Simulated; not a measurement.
## MgF2 with oxygen replacing F: gradients before and after relaxing the atoms

Start: a supercell of MgF2 (rutile type, P4_2/mnm) built from a structure deposited in the COD, with all atoms left at the host's positions.

Space group Pmm2 (No. 25); a = 6.5407, b = 9.1560, c = 6.5407 Å.

| site | Wyckoff | site symmetry | x | y | z |
| --- | --- | --- | --- | --- | --- |
| Mg1 | 1a | mm2 | 0.0000 | 0.0000 | 0.0000 |
| Mg2 | 2g | m.. | 0.0000 | 0.3333 | 0.0000 |
| Mg4 | 1c | mm2 | 0.5000 | 0.0000 | 0.5000 |
| Mg5 | 2h | m.. | 0.5000 | 0.3333 | 0.5000 |
| Mg7 | 2g | m.. | 0.0000 | 0.1667 | 0.5000 |
| Mg8 | 1b | mm2 | 0.0000 | 0.5000 | 0.5000 |
| Mg10 | 2h | m.. | 0.5000 | 0.1667 | 0.0000 |
| Mg11 | 1d | mm2 | 0.5000 | 0.5000 | 0.0000 |
| O | 1a | mm2 | 0.0000 | 0.0000 | 0.3030 |
| F14 | 2g | m.. | 0.0000 | 0.3333 | 0.3030 |
| F16 | 1c | mm2 | 0.5000 | 0.0000 | 0.8030 |
| F17 | 2h | m.. | 0.5000 | 0.3333 | 0.8030 |
| F19 | 4i | 1 | 0.3030 | 0.1667 | 0.5000 |
| F20 | 2f | .m. | 0.3030 | 0.5000 | 0.5000 |
| F22 | 4i | 1 | 0.8030 | 0.1667 | 0.0000 |
| F23 | 2f | .m. | 0.8030 | 0.5000 | 0.0000 |
| F25 | 1a | mm2 | 0.0000 | 0.0000 | 0.6970 |
| F26 | 2g | m.. | 0.0000 | 0.3333 | 0.6970 |
| F28 | 1c | mm2 | 0.5000 | 0.0000 | 0.1970 |
| F29 | 2h | m.. | 0.5000 | 0.3333 | 0.1970 |

One atom of each set is listed; the run and its k-mesh use a cell of 36 atoms with edges of 6.54, 6.54, 9.16 Å.

Level of theory: DFT, PBE, plane waves and PAW, scalar-relativistic, 420 eV cutoff, Γ-centred 3×3×2 k-points, Fermi–Dirac smearing 0.01 eV, cell charge -1.

The largest force at the start is 2.3 eV/Å. Relaxing the ions at fixed cell moves them by 0.117 Å at most (atom 1, Mg) and 0.055 Å rms.

```csv
site,moved (Å),first shell before,first shell after,V_zz before (10²¹ V/m²),η before
Mg1,0.117,"1 O at 1.98 Å, 5 F at 1.98–2.00 Å","1 O at 1.87 Å, 5 F at 1.99–2.07 Å",-2.45,0.40
Mg2,0.027,6 F at 1.98–2.00 Å,6 F at 1.97–2.01 Å,0.74,0.33
Mg5,0.021,6 F at 1.98–2.00 Å,6 F at 1.95–1.99 Å,0.65,0.78
Mg7,0.103,"5 F at 1.98–2.00 Å, 1 O at 2.00 Å","1 O at 1.89 Å, 5 F at 2.01–2.08 Å",-1.75,0.33
Mg8,0.014,6 F at 1.98–2.00 Å,6 F at 1.98–1.99 Å,0.63,0.86
Mg10,0.005,6 F at 1.98–2.00 Å,6 F at 1.95–2.02 Å,0.85,0.27
Mg11,0.019,6 F at 1.98–2.00 Å,6 F at 1.97–1.99 Å,0.72,0.43
O,0.006,3 Mg at 1.98–2.00 Å,3 Mg at 1.87–1.89 Å,-2.29,0.27
F22,0.086,3 Mg at 1.98–2.00 Å,3 Mg at 1.95–2.07 Å,-5.45,0.37
F25,0.107,3 Mg at 1.98–2.00 Å,3 Mg at 1.99–2.05 Å,-3.98,0.36
F28,0.005,3 Mg at 1.98–2.00 Å,3 Mg at 1.98–2.00 Å,-6.19,0.22
```

(1) How do the gradients change?

## Answers

(1) 

| site | V_zz after | η after | change of V_zz |
| --- | --- | --- | --- |
| Mg1 | -3.78 | 0.23 | -1.33 |
| Mg2 | 0.55 | 0.51 | -0.19 |
| Mg5 | -0.70 | 0.64 | – |
| Mg7 | -2.44 | 0.33 | -0.69 |
| Mg8 | -0.68 | 0.46 | – |
| Mg10 | 1.07 | 0.71 | +0.22 |
| Mg11 | 0.60 | 0.71 | -0.12 |
| O | -1.43 | 0.10 | +0.86 |
| F22 | -5.25 | 0.52 | +0.20 |
| F25 | -4.30 | 0.44 | -0.32 |
| F28 | -5.54 | 0.27 | +0.65 |

The largest change of V_zz along a kept axis is on Mg1, from -2.45 to -3.78. In per cent, |V_zz| changes by -26 to +54 on Mg, -38 on O, -10 to +8 on F (all sites that start above 0.5, bar those whose gradient vanishes or changes sign or whose main axis turns by over 40°). Where |V_zz| stays above 0.1 and the axes keep their order, η moves most on Mg10, from 0.27 to 0.71. On F25 V_xx and V_yy change places (or their axes turn by over 50°), so the two values of η hide a larger change. On Mg5, Mg8 the largest principal value lies along another axis in the second run, so the two V_zz can't be compared directly. The table leaves out 9 of the 20 sites, with |V_zz| up to 5.15; their tensors move by 0.53 at most along any direction. The statements above cover all sites. The host's own positions weren't relaxed first, so part of the change far from the defect can be the host's relaxation.

The defect repeats with the cell of 36 atoms, so it feels its images: sites between two images don't show the values beside a lone defect, and zeros or small values of η there can come from the images' arrangement. F and Mg carry a gradient in the pure host already, so the values there aren't the defect's effect alone. A uniform background compensates the cell's charge.
Before: The neighbours have not yet relaxed around the defect (largest force 2.3 eV/Å), so a real crystal will differ.
After: The relaxation keeps the site symmetry mm2 of the start, so the impurity can move only along its axis; a start off the site could end lower.

Cost: of two timed runs behind this (inputs of 36 atoms), the shorter needed 94 s of wall time and the longer 3.8 min, on one thread of Arm Neoverse V2. Launch command: `dft run input.yaml --threads 1 --pin off --max-ram 3072MiB --backend cpu --events-out ev --progress --plain --runs-dir out`. The machines were shared with other jobs. The program was a development build.
